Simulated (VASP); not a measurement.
Set up this calculation in VASP 6.6.1, as the native input.

* Task: single point
* Functional: PBEsol
* Potentials or basis: VASP PAW PBE potentials, release 64 (Co, Al, N)
* Cutoff: 450 eV
* k mesh: 4 × 4 × 2
* Occupations: gaussian, width 0.03 eV
* Spin: collinear spin, ferromagnetic start
* Fixed moment: 4 μB
* Hubbard terms: Co d U = 4 eV
* Dq: 0
* Further INCAR settings: LREAL = Auto; ALGO = Normal; EDIFF = 1e-05; ISYM = 0

The structure of Al15CoN16 (a cell with a defect) lies in POSCAR:

```
Al15CoN16                               
1.0
    6.2200008610      0.0000000000      0.0000000000
   -3.1100004305      5.3866787572      0.0000000000
    0.0000000000      0.0000000000      9.9600000000
  Co              Al              N             
     1    15    16
Direct
     0.3335150572688744    0.1663755169419767    0.9998826939994846
     0.3339535781045957    0.1670158651185435    0.4998697030027484
     0.3366598890282583    0.6685181688654034    0.0018538401508738
     0.3341994603497865    0.6672114795026574    0.5006177264790899
     0.8343903716200416    0.1680711687371176    0.0010245544753325
     0.8339570074391978    0.1671017853941122    0.5006365401659967
     0.8334859880083215    0.6686999138763133    0.0018346977516030
     0.8343298570817061    0.6674419446799869    0.5006271404586966
     0.1663442451631141    0.3330964599483605    0.2506446440679388
     0.1673103338820413    0.3343633059753276    0.7497178173203156
     0.1664655937802767    0.8317290811033927    0.2512676089924623
     0.1676576386790801    0.8350679180707820    0.7504424440365165
     0.6673258169883116    0.3334967227496317    0.2506740109312909
     0.6671965720387122    0.3343281110048445    0.7496692619673891
     0.6674634850786823    0.8340452906630471    0.2511883163070791
     0.6672677813291436    0.8343431051235438    0.7505926733097112
     0.3327301592354257    0.1649976532521527    0.1956264461206569
     0.3339224575221131    0.1677087164222258    0.6908443634938422
     0.3343584963945858    0.6665835419000586    0.1922918017956608
     0.3342364022244204    0.6682424710975493    0.6914118008476653
     0.8337400963490899    0.1672767511027923    0.1915600704443420
     0.8336478059097927    0.1671291053843214    0.6911850688616348
     0.8334994335060025    0.6668823857452615    0.1922653317666768
     0.8342260415405530    0.6682522545951263    0.6913954958322966
     0.1670977020817193    0.3339382863391847    0.4416949143222301
     0.1666252683979544    0.3390567497497745    0.9399724348822869
     0.1673026540344565    0.8332381141653751    0.4418671465487250
     0.1651579760598520    0.8284619208689489    0.9419648498495178
     0.6677569277667116    0.3341250891194256    0.4417571357245976
     0.6735604217256936    0.3392008385154296    0.9397812654795034
     0.6675487780056344    0.8339576034306898    0.4417184959100438
     0.6685667034058373    0.8356266805566245    0.9417017047037980
```

These files were run (other wordings do the same):

INCAR

```
SYSTEM = Al15CoN16
PREC     = Accurate       ! precision mode
ENCUT    = 450            ! plane-wave cutoff, eV
EDIFF    = 1E-5           ! SCF threshold, eV
ISMEAR   = 0              ! smearing method
SIGMA    = 0.03           ! smearing width, eV
LREAL    = Auto         
LASPH    = .TRUE.         ! aspherical terms in the spheres
NELM     = 120            ! most SCF steps
ALGO     = Normal         ! electronic algorithm
ISIF     = 2              ! what is computed and relaxed
LWAVE    = .FALSE.        ! write WAVECAR
LCHARG   = .FALSE.        ! write CHGCAR
ISPIN    = 2              ! spin polarisation
MAGMOM   = 4 0 0 0 0 0 0 0 0 0 0 0 0 0 0 0 0 0 0 0 0 0 0 0 0 0 0 0 0 0 0 0 ! initial moments
LORBIT   = 11             ! projections on sites
NUPDOWN  = 4              ! fixed moment
LMAXMIX  = 4              ! l up to which the mixer works
LDAU     = .TRUE.         ! DFT+U
LDAUTYPE = 2            
LDAUL    = 2 -1 -1        ! shell
LDAUU    = 4 0 0          ! U, eV
LDAUJ    = 0 0 0        
LDAUPRINT= 1            
GGA      = PS             ! functional
ISYM     = 0            
KPAR     = 4
```

KPOINTS

```
regular mesh
0
G
  4 4 2
  0 0 0
```

Potentials or basis: VASP PAW PBE potentials, release 64 (Co, Al, N).

Command:

```console
$ cat potpaw_PBE.64/Co/POTCAR potpaw_PBE.64/Al/POTCAR potpaw_PBE.64/N/POTCAR > POTCAR
$ mpirun -np 4 vasp_std > vasp.out
```

Results of the run:

| Item | Value |
| --- | --- |
| Largest force | 0.024 eV/Å |
| Net moment | 4.00 μB per cell |
| Site moments | Co +2.93; Al +0.00, +0.01; N +0.13, +0.01, -0.00, +0.14, +0.15, +0.00 μB |
| Valence electrons inside the program's atomic spheres | Co 8.18; Al 0.81, 0.82; N 3.80, 3.84 |

Caveat: the PAW data sets were made with another functional, which shifts forces and pressure a little; the total moment is fixed, so each spin has its own Fermi level.

Run time: 6.3 min on 4 MPI ranks on Intel(R) Xeon(R) 6975P-C (Granite Rapids) (shared host), peak memory 0.91 GiB a rank.
